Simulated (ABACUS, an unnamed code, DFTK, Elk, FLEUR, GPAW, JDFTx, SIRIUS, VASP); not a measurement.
**AgCl: programs and potentials compared**

```
Ag Cl
1.0
     0.00000    2.73500    2.73500
     2.73500    0.00000    2.73500
     2.73500    2.73500    0.00000
Ag Cl
1 1
Direct
  0.00000 0.00000 0.00000
  0.50000 0.50000 0.50000
```

Alike in all runs: task equation of state; functional PBEsol; k mesh 8 × 8 × 8; occupations fermi-dirac, width 0.05 eV; no spin polarisation; no spin-orbit coupling.

```csv
program and potentials,plane-wave cutoff (eV),notes,equilibrium volume (Å³/atom),bulk modulus (GPa)
"ABACUS, PseudoDojo NC SR 0.4.1 PBEsol standard, plane waves",1116,-,20.21,56.7
"JDFTx, PseudoDojo-SR-PBEsol-0.4.1-standard with smoothed tails",1116,-,20.21,56.6
"DFTK, PseudoDojo SR PBEsol 0.4.1 standard (PBEsol)",1116,-,20.21,56.7
"unnamed code, all-electron LAPW, scalar-relativistic",-,-,20.21,56.6
"GPAW, PAW data sets generated for this functional",600,-,20.28,56.4
"VASP, PBE PAW files Ag, Cl, 520 eV",520,potentials made for PBE,?,?
"Elk, all-electron APW+lo, large basis",-,-,20.21,56.6
"SIRIUS, PseudoDojo 0.4.1 PBEsol standard (scalar relativistic)",1127,-,20.21,56.7
"FLEUR, all-electron, FLAPW",-,-,20.22,56.6
```

**Question.** Estimate from the other rows what the run with VASP, PBE PAW files Ag, Cl, 520 eV gave.

**Answer.** Equilibrium volume 20.20 Å³/atom; bulk modulus 56.6 GPa. The other rows, which needn't bracket it: equilibrium volume 20.21 to 20.28; bulk modulus 56.4 to 56.7.

Timing (inputs of 2 atoms): PBEsol equation of state in the unnamed code, 49 s on one thread. The hosts were shared, and the unnamed code was a development build.
